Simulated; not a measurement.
# TaSe2 (P-3m1): a series of runs

The runs below take TaSe2 through single point, with LDA, r2SCAN, PBEsol.

Everything below comes from runs of the program. Logs are shortened: lines on timing, memory, paths and dates and some standing lists are left out, and cuts for length are marked.

## 1. The crystal as given

Symmetry: P-3m1, No. 164, trigonal system. The conventional cell has a = 3.510 Å, b = 3.510 Å, c = 6.600 Å, α = 90.00°, β = 90.00°, γ = 120.00°. Ta (site symmetry -3m) is surrounded by 6 Se at 2.60 Å. Se (site symmetry 3m) has 3 Ta at 2.60 Å as nearest neighbours.

The cell is a database's computed one.

## 2. Single point, LDA

input.yaml

```yaml
crystal:
  lattice:
    - [3.5098476785, 0.0, 0.0]
    - [-1.7549238393, 3.039617253, 0.0]
    - [0.0, 0.0, 6.59959885]
  atoms:
    - { symbol: Ta, position: [0.0, 0.0, 0.0] }
    - { symbol: Se, position: [0.3333333333, 0.6666666667, 0.24660727] }
    - { symbol: Se, position: [0.6666666667, 0.3333333333, 0.75339273] }
hamiltonian:
  xc: lda
  pseudopotentials: { kind: paw }
kpoints:
  mp_grid: { grid: [9, 9, 4] }
scf:
  occupations: { method: gaussian, width: 0.1 }
output:
  forces: true
  stress: true
  eigenvalues: true
```

Potentials or basis: built-in PAW.

Launch:

```
$ dft run input.yaml --threads 2 --pin off --max-ram 5632MiB --backend cpu --events-out ev --progress --plain --runs-dir out
```

Log:

```text
Warning: RAYON_NUM_THREADS=2 ignored (pool sized by the plan → 2); use --threads N
Engine: dft, x86_64-unknown-linux-gnu
Pseudopotentials: kind: paw
Pseudopotential: Ta, paw, valence charge 13, recommended cutoff 420 eV (normal), Ta.paw
Pseudopotential: Se, paw, valence charge 16, recommended cutoff 420 eV (normal), Se.paw
Functional definition: SPW92
  exchange = slater_x
  correlation = pw_c
Crystal: 3 atoms, lattice volume = 70.408 Å³
Basis set: ecut = 420 eV, 1349 PW (Γ)
Bands: 27, of which v1, the nominal top of the filled ones, is band 23 counted from 1 (22 counted from 0)
Symmetry: 12 space group operations
Space group: P-3m1 (ITA 164), of the structure as read, at distance tolerance 4.1e-5 Å
k-points: 43 of 324
Non-local potential: Ta, projectors of the file, l = 0: 3, l = 1: 2, l = 2: 2, l = 3: 1
Non-local potential: Se, projectors of the file, l = 0: 2, l = 1: 2, l = 2: 3, l = 3: 1
PAW form: soft (Blöchl's): semilocal exchange-correlation on the pseudo side does not see the compensation charge
PAW frozen core: Ta, regenerated for the run's functional, and the local potential with it (the file was generated under x = pbe(κ = 0.804, μ = 0.2195149727645171), c = pbe(β = 0.06672455060314922))
PAW frozen core: Se, regenerated for the run's functional, and the local potential with it (the file was generated under x = pbe(κ = 0.804, μ = 0.2195149727645171), c = pbe(β = 0.06672455060314922))
PAW one-centre angular grid: Ta, 590 points (default); XC on 64 Gauss nodes
PAW one-centre angular grid: Se, 590 points (default); XC on 64 Gauss nodes
Initial density: superposition of atomic densities (neutral atoms: chi_scale 0, normalization atom), corrected by the library's trained network
Initial wavefunctions: pseudopotential atomic-orbital guess
Functional: x = slater, c = lda
SCF iter   1: F=—  HF=-20451.468030 eV  |F-HF|=—  |Δ(HF+E_count)|=         —  Δρ=4.59e-3  dr2=1.20e-2  ethr=1.77e-3  ⟨swp⟩=5.5  Hψ=4752  notcnv=0
preconditioner: auto → LDOS  [metal: Δε(μ)=0.037 eV  Ē_g=8.147 eV  σ=0.100 eV  W_gap=0.21  n_scr=22 (ndim 8)  ℏωp=18.2 eV  f_vac=0.097  D(μ)=2.32/eV (n_scr^D=22)  β→1.0]
SCF iter   2: F=—  HF=-20451.466172 eV  |F-HF|=—  |Δ(HF+E_count)|=   1.86e-3  Δρ=1.03e-3  dr2=8.18e-4  ethr=2.67e-5  ⟨swp⟩=2.0  Hψ=2012  notcnv=0
SCF iter   3: F=—  HF=-20451.465915 eV  |F-HF|=—  |Δ(HF+E_count)|=   2.57e-4  Δρ=5.20e-4  dr2=4.54e-4  ethr=1.82e-6  ⟨swp⟩=2.0  Hψ=2080  notcnv=0
SCF iter   4: F=—  HF=-20451.465752 eV  |F-HF|=—  |Δ(HF+E_count)|=   1.63e-4  Δρ=1.48e-4  dr2=1.00e-5  ethr=1.01e-6  ⟨swp⟩=2.0  Hψ=2079  notcnv=0  defer=3
SCF iter   5: F=—  HF=-20451.465748 eV  |F-HF|=—  |Δ(HF+E_count)|=   4.14e-6  Δρ=4.18e-5  dr2=1.05e-6  ethr=2.23e-8  ⟨swp⟩=2.0  Hψ=2079  notcnv=0  defer=3
SCF iter   6: F=-20451.465747 eV  HF=-20451.465748 eV  |F-HF|=6.52e-8  |Δ(HF+E_count)|=   1.39e-7  Δρ=9.30e-6  dr2=7.72e-8  ethr=2.22e-10  ⟨swp⟩=3.9  Hψ=4928  notcnv=0
SCF 1 converged in 6 iterations: F = -20451.465747 eV  dr2 = 7.72e-8
SCF converged after 6 iterations
Free energy (F): -20451.465747 eV
Harris-Foulkes:  -20451.465748 eV  (|F-HF|=6.52e-8)
Internal energy: -20451.454364 eV  (E = F + TS)
E sigma→0 (E₀):  -20451.460056 eV
Entropy (-TS):   -0.011383 eV (-3.794 meV/atom)
Fermi energy:    10.364337 eV
--- Per-component energies (eV) ---
  E_band       = -936.887207
  E_kinetic    = 603.657435
  E_local      = -6022.436055  (includes V_loc(G=0)·N_el)
  E_nonlocal   = -1158.444627
  E_hartree    = 2866.232809
  E_xc         = -424.031608
  E_vxc        = -401.084903  (∫ρ·V_xc dr)
  E_paw        = -11802.637934  (= ΣΔE_a)
  E_vpaw       = 308.972216  (= ΣTr[D̂ρ^β])
  E_aug_tail   = -0.001023  (compensation charges beyond the density's cutoff)
  E_ewald      = -4518.486989
  E_core_change = 4.693627  (= ΣΔE_core)
  E_smearing   = -0.011383  (= −TS)
  E_closure    = -0.000000  (closes the sum)
  Σ components = -20451.465747   (vs F -20451.465747, Δ=0.00e0)
--- Forces (eV/Å), atoms counted from 1 ---
  atom   1  Ta     0.00000000     0.00000000     0.00000000
  atom   2  Se     0.00000000     0.00000000    -0.19852816
  atom   3  Se    -0.00000000    -0.00000000     0.19852816
  max |Σ_I F_I| component: 5.78e-19 eV/Å
--- Stress (GPa, compression-positive) ---
       -5.726589      -0.000000       0.000000
       -0.000000      -5.726589       0.000000
        0.000000       0.000000      -3.590770
  P = ⅓ Tr σ = -5.0146 GPa (-50.146 kbar)
--- Band table (eV; the first three rows and the last of 43) ---
  k-point 0: bands = ["-58.3837", "-37.5445", "-37.5445", "-37.5441", "-37.5441", "-37.5350", "-37.5350", "-37.5346", "-37.5346", "-37.5297", "-37.5293", "-24.8390", "-24.8390", "-24.8056", "-4.2781", "-2.9278", "4.0471", "7.1723", "7.1723", "9.1135", "10.2820", "10.2820", "10.2967", "10.5042", "10.5042", "14.2521", "14.2521"]
  k-point 1: bands = ["-58.3837", "-37.5445", "-37.5445", "-37.5441", "-37.5441", "-37.5349", "-37.5349", "-37.5346", "-37.5346", "-37.5297", "-37.5294", "-24.8390", "-24.8390", "-24.8056", "-4.2049", "-3.0519", "4.4068", "7.1817", "7.1817", "8.0663", "10.2350", "10.2350", "10.4993", "10.4993", "10.8305", "14.3637", "14.3637"]
  k-point 2: bands = ["-58.3837", "-37.5446", "-37.5446", "-37.5440", "-37.5440", "-37.5349", "-37.5349", "-37.5346", "-37.5346", "-37.5296", "-37.5294", "-24.8390", "-24.8390", "-24.8056", "-4.1147", "-3.1910", "4.9054", "7.1870", "7.1913", "7.1913", "10.1893", "10.1893", "10.4943", "10.4943", "11.0589", "14.4782", "14.4782"]
  k-point 42: bands = ["-58.3766", "-37.5443", "-37.5435", "-37.5435", "-37.5430", "-37.5350", "-37.5350", "-37.5347", "-37.5346", "-37.5285", "-37.5285", "-24.9607", "-24.9607", "-24.7633", "-2.4852", "-2.4852", "5.3265", "5.5107", "5.5107", "6.9410", "7.1913", "7.1913", "11.5867", "11.5929", "11.5929", "14.8137", "14.8137"]
```

Run time: 1.1 s. Hardware: 2 threads of Intel Xeon 6975P-C (Granite Rapids), shared host; peak memory 0.42 GiB.

What came out:

```yaml
Free_energy: -20451.4657 eV
Pressure: -5.0 GPa
Largest_force: 0.199 eV/Å
Band_gap_on_the_k_mesh: none (metal or under the smearing width)
```

Forces in eV/Å, atoms in the order of the input:
```
Ta   0.000  0.000  0.000
Se   0.000  0.000 -0.199
Se   0.000  0.000  0.199
```

Levels at points of the mesh, in eV from the Fermi level:
```tsv
k point	band 21	band 22	band 23	band 24	band 25	band 26
(0.00, 0.00, 0.00)	-0.08	-0.08	-0.07	0.14	0.14	3.89
(0.00, 0.00, -0.50)	-0.18	-0.18	0.13	0.13	0.69	4.11
```

Caveat: the PAW data sets come from PBE, with cores solved anew for the run's functional, which leaves a small shift of forces and pressure.

## 3. Single point, r2SCAN, collinear spin, random start

input.yaml

```yaml
crystal:
  lattice:
    - [3.5098476785, 0.0, 0.0]
    - [-1.7549238393, 3.039617253, 0.0]
    - [0.0, 0.0, 6.59959885]
  atoms:
    - { symbol: Ta, position: [0.0, 0.0, 0.0], spin: 0.29 }
    - { symbol: Se, position: [0.3333333333, 0.6666666667, 0.24660727] }
    - { symbol: Se, position: [0.6666666667, 0.3333333333, 0.75339273] }
hamiltonian:
  xc: r2scan
  pseudopotentials: { kind: paw }
magnetization:
  spin_polarized: true
kpoints:
  mp_grid: { grid: [9, 9, 4] }
scf:
  occupations: { method: fermi_dirac, width: 0.05 }
output:
  forces: true
  stress: true
  eigenvalues: true
  write_density: true
  write_potential: true
  elf: true
  volumetric_format: npy
```

Potentials or basis: built-in PAW.

Launch:

```
$ dft run input.yaml --threads 2 --pin off --max-ram 5632MiB --backend cpu --events-out ev --progress --plain --runs-dir out
```

Run time: 14 s. Hardware: 2 threads of Intel Xeon 6975P-C (Granite Rapids), shared host; peak memory 0.7 GiB.

The run converged. Its results:

```
Free energy            : -20903.2988 eV
Pressure               : -0.2 GPa
Largest force          : 0.008 eV/Å
Band gap on the k mesh : none (metal or under the smearing width)
Net moment             : 0.00 μB per cell
Absolute moment        : 0.00 μB per cell
```

Forces on the atoms (eV/Å):
```
Ta   0.000  0.000  0.000
Se   0.000  0.000  0.008
Se   0.000  0.000 -0.008
```

Levels at points of the mesh, in eV from the Fermi level:
Spin up:
```tsv
k point	band 19	band 20	band 21	band 22	band 23	band 24	band 25	band 26	band 27	band 28
(0.00, 0.00, 0.00)	-3.52	-1.55	-0.32	-0.32	0.00	0.14	0.14	3.96	3.96	4.84
(0.00, 0.00, -0.50)	-3.50	-3.42	-0.41	-0.41	0.13	0.13	0.77	4.18	4.18	5.81
```
Spin down:
| k point | band 21 | band 22 | band 23 | band 24 | band 25 | band 26 |
| --- | --- | --- | --- | --- | --- | --- |
| (0.00, 0.00, 0.00) | -0.32 | -0.32 | 0.00 | 0.14 | 0.14 | 3.96 |
| (0.00, 0.00, -0.50) | -0.41 | -0.41 | 0.13 | 0.13 | 0.77 | 4.18 |

Caveat: the magnetic or orbital state may not be the lowest; the PAW data sets come from PBE, with cores solved anew for the run's functional, which leaves a small shift of forces and pressure; the starting moments weren't kept. The run has no spin-orbit coupling, so splittings on Ta are missing.

## 4. Single point, PBEsol

Edit input.yaml of step 3 so:

```diff
@@ -6,3 +6,3 @@
   atoms:
-    - { symbol: Ta, position: [0.0, 0.0, 0.0], spin: 0.29 }
+    - { symbol: Ta, position: [0.0, 0.0, 0.0] }
     - { symbol: Se, position: [0.3333333333, 0.6666666667, 0.24660727] }
@@ -10,6 +10,4 @@
 hamiltonian:
-  xc: r2scan
+  xc: pbesol
   pseudopotentials: { kind: paw }
-magnetization:
-  spin_polarized: true
 kpoints:
@@ -17,3 +15,3 @@
 scf:
-  occupations: { method: fermi_dirac, width: 0.05 }
+  occupations: { method: gaussian, width: 0.05 }
 output:
```

Potentials or basis: built-in PAW.

Launch:

```
$ dft run input.yaml --threads 2 --pin off --max-ram 5632MiB --backend cpu --events-out ev --progress --plain --runs-dir out
```

Log:

```text
Warning: RAYON_NUM_THREADS=2 ignored (pool sized by the plan → 2); use --threads N
[... 4 set-up lines as earlier in the session ...]
Functional definition: PBEsol
  exchange = pbesol_x
  correlation = pbesol_c
Crystal: 3 atoms, lattice volume = 70.408 Å³
Basis set: ecut = 420 eV, 1349 PW (Γ), exchange–correlation on 48×48×90 points (8 copies of the dense FFT grid, shifted against one another)
Bands: 27, of which v1, the nominal top of the filled ones, is band 23 counted from 1 (22 counted from 0)
[... 2 set-up lines as earlier in the session ...]
k-points: 43 of 324
[... 4 set-up lines as earlier in the session ...]
[... 27 lines left out ...]
  E_local      = -6005.802711  (includes V_loc(G=0)·N_el)
  E_nonlocal   = -1168.543821
  E_hartree    = 2862.624340
  E_xc         = -423.559243
  E_vxc        = -399.863759  (∫ρ·V_xc dr)
  E_paw        = -12007.995361  (= ΣΔE_a)
  E_vpaw       = 320.592165  (= ΣTr[D̂ρ^β])
  E_aug_tail   = -0.001011  (compensation charges beyond the density's cutoff)
  E_ewald      = -4518.486989
  E_core_change = 2.230547  (= ΣΔE_core)
  E_smearing   = -0.003859  (= −TS)
  E_closure    = 0.000000  (closes the sum)
  Σ components = -20657.301160   (vs F -20657.301160, Δ=0.00e0)
--- Forces (eV/Å), atoms counted from 1 ---
  atom   1  Ta     0.00000000    -0.00000000     0.00000000
  atom   2  Se     0.00000000     0.00000000     0.02908387
  atom   3  Se    -0.00000000    -0.00000000    -0.02908387
  max |Σ_I F_I| component: 1.16e-18 eV/Å
--- Stress (GPa, compression-positive) ---
       -3.512759      -0.000000       0.000000
       -0.000000      -3.512759       0.000000
        0.000000       0.000000      -0.877334
  P = ⅓ Tr σ = -2.6343 GPa (-26.343 kbar)
--- Band table (eV; the first three rows and the last of 43) ---
  k-point 0: bands = ["-58.1928", "-37.2357", "-37.2357", "-37.2353", "-37.2353", "-37.2258", "-37.2258", "-37.2255", "-37.2255", "-37.2201", "-37.2197", "-24.6534", "-24.6534", "-24.6174", "-4.0797", "-2.7146", "4.2160", "7.3536", "7.3536", "9.2824", "10.4645", "10.4645", "10.5087", "10.7154", "10.7154", "14.4636", "14.4636"]
  k-point 1: bands = ["-58.1928", "-37.2357", "-37.2357", "-37.2352", "-37.2352", "-37.2258", "-37.2258", "-37.2255", "-37.2255", "-37.2201", "-37.2198", "-24.6534", "-24.6534", "-24.6174", "-4.0069", "-2.8388", "4.5738", "7.3630", "7.3630", "8.2539", "10.4179", "10.4179", "10.7104", "10.7104", "11.0347", "14.5752", "14.5752"]
  k-point 2: bands = ["-58.1928", "-37.2358", "-37.2358", "-37.2352", "-37.2352", "-37.2258", "-37.2258", "-37.2255", "-37.2255", "-37.2200", "-37.2198", "-24.6534", "-24.6534", "-24.6174", "-3.9175", "-2.9776", "5.0663", "7.3725", "7.3725", "7.3857", "10.3725", "10.3725", "10.7054", "10.7054", "11.2658", "14.6898", "14.6898"]
  k-point 42: bands = ["-58.1857", "-37.2355", "-37.2346", "-37.2346", "-37.2341", "-37.2259", "-37.2259", "-37.2256", "-37.2255", "-37.2189", "-37.2189", "-24.7752", "-24.7752", "-24.5749", "-2.2638", "-2.2638", "5.4870", "5.6638", "5.6638", "7.1038", "7.3620", "7.3620", "11.8092", "11.8135", "11.8135", "15.0260", "15.0260"]
```

rho_z.tsv:

```text
# z_ang	rho[e/angstrom^3]
# format = dft-planar-average/11
# lattice	3.509847679	0.000000000	0.000000000
# lattice	-1.754923839	3.039617253	0.000000000
# lattice	0.000000000	0.000000000	6.599598850
# sites	3
# site	73	0.000000000	0.000000000	0.000000000
# site	34	-0.000000000	2.026411502	1.627509055
# site	34	1.754923839	1.013205751	4.972089795
0.000000	8.939331e-1
0.146658	8.803570e-1
0.293316	8.249942e-1
0.439973	7.146048e-1
0.586631	5.770411e-1
0.733289	4.657111e-1
[... 37 lines left out ...]
6.306283	8.249942e-1
6.452941	8.803570e-1
```

It took 1.5 s on 2 threads of Intel Xeon 6975P-C (Granite Rapids), shared host; peak memory 0.45 GiB.

Results:

* Free energy: -20657.3012 eV
* Pressure: -2.6 GPa
* Largest force: 0.029 eV/Å
* Band gap on the k mesh: none (metal or under the smearing width)

Forces on the atoms (eV/Å):
```
Ta   0.000  0.000  0.000
Se   0.000  0.000  0.029
Se   0.000  0.000 -0.029
```

Levels at points of the mesh, in eV from the Fermi level:
| k point | band 20 | band 21 | band 22 | band 23 | band 24 | band 25 | band 26 | band 27 |
| --- | --- | --- | --- | --- | --- | --- | --- | --- |
| (0.00, 0.00, 0.00) | -1.28 | -0.10 | -0.10 | -0.05 | 0.16 | 0.16 | 3.90 | 3.90 |
| (0.00, 0.00, -0.50) | -3.17 | -0.19 | -0.19 | 0.15 | 0.15 | 0.71 | 4.13 | 4.13 |

Caveat: this functional lacks dispersion, which binds the layers, so the pressure and a relaxed spacing across them are unreliable; the PAW data sets come from PBE, with cores solved anew for the run's functional, which leaves a small shift of forces and pressure. The run has no spin-orbit coupling, so splittings on Ta are missing.

## 5. Overview

| level | spin | cutoff (eV) | smearing | gap on the mesh (eV) | pressure (GPa) | largest force (eV/Å) |
| --- | --- | --- | --- | --- | --- | --- |
| LDA | off | 420 | gaussian 0.1 eV | none | -5.0 | 0.20 |
| r2SCAN | collinear, random start | 500 | fermi-dirac 0.05 eV | none | -0.2 | 0.01 |
| PBEsol | off | 420 | gaussian 0.05 eV | none | -2.6 | 0.03 |

Alike in all rows: task single point; potentials or basis built-in PAW; cell as given; k mesh 9 × 9 × 4.

Every run on the cell as given and a fine mesh finds a metal. The pressure there spans -5.0 GPa (LDA) to -0.2 GPa (r2SCAN); a positive pressure means that this level wants a larger cell, a negative one a smaller.

Caveats: the PAW data sets come from PBE, with cores solved anew for the run's functional, which leaves a small shift of forces and pressure; the magnetic or orbital state may not be the lowest (some runs); the starting moments weren't kept (some runs); this functional lacks dispersion, which binds the layers, so the pressure and a relaxed spacing across them are unreliable (some runs).

Absolute energies hang on the potentials; compare differences alone.
